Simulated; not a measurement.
# MgHOF: Mg-25 NMR of the central transition

Cell: a computed structure from the Materials Project (it need not be an observed phase), atoms as given.

Space group Pnma (No. 62); a = 10.2186, b = 3.1273, c = 4.7257 Å.

```csv
site,Wyckoff,site symmetry,x,y,z
Mg,4c,.m.,0.6318,0.7500,0.9886
H,4c,.m.,0.4291,0.7500,0.5885
O,4c,.m.,0.9504,0.7500,0.7114
F,4c,.m.,0.7071,0.2500,0.7483
```

One atom of each set is listed.

Computed with an electronic-structure code: DFT, PBE, plane waves and PAW, scalar-relativistic, 420 eV cutoff, Γ-centred 2×7×5 k-points, Fermi–Dirac smearing 0.02 eV.

Mg-25 has I = 5/2 and Q = 199.4 mb (Pyykkö 2018); at 18.8 T its Larmor frequency is ν₀ = 49.0 MHz. Only the quadrupole interaction is simulated: positions count from each site's isotropic chemical shift, and J coupling is left out, as are shift anisotropy and dipolar coupling, which fast spinning averages.

Problem. Simulate the second-order pattern (fast magic-angle spinning, Gaussian broadening 0.07 kHz) of site Mg (3 F at 2.05–2.08 Å, 3 O at 2.06–2.08 Å).

Solution. The calculation gives C_Q = -2.92 MHz and η = 0.67, so ν_Q = 0.439 MHz and the centre of gravity lies at -24.5 ppm (-1.20 kHz).

offset (kHz), height and a bar:
```
   -2.939          0 
   -2.807          4 #
   -2.674          8 ##
   -2.541          8 ###
   -2.409         15 #####
   -2.276         23 #######
   -2.143         25 #######
   -2.011         27 ########
   -1.878         30 #########
   -1.746         34 ##########
   -1.613         45 ##############
   -1.480        100 ##############################
   -1.348         76 #######################
   -1.215         72 ######################
   -1.082         86 ##########################
   -0.950         73 ######################
   -0.817         56 #################
   -0.684         48 ##############
   -0.552         43 #############
   -0.419         39 ############
   -0.286         36 ###########
   -0.154         33 ##########
   -0.021         11 ###
    0.112          0
```

The run behind this (16 atoms in its input) took 8.7 s of wall time on one thread of Intel Xeon 6975P-C (Granite Rapids). Command: `dft run input.yaml --threads 1 --pin off --max-ram 2560MiB --backend cpu --events-out ev --progress --plain --runs-dir out`. The host was shared, so the time is rough. The program was a development build.
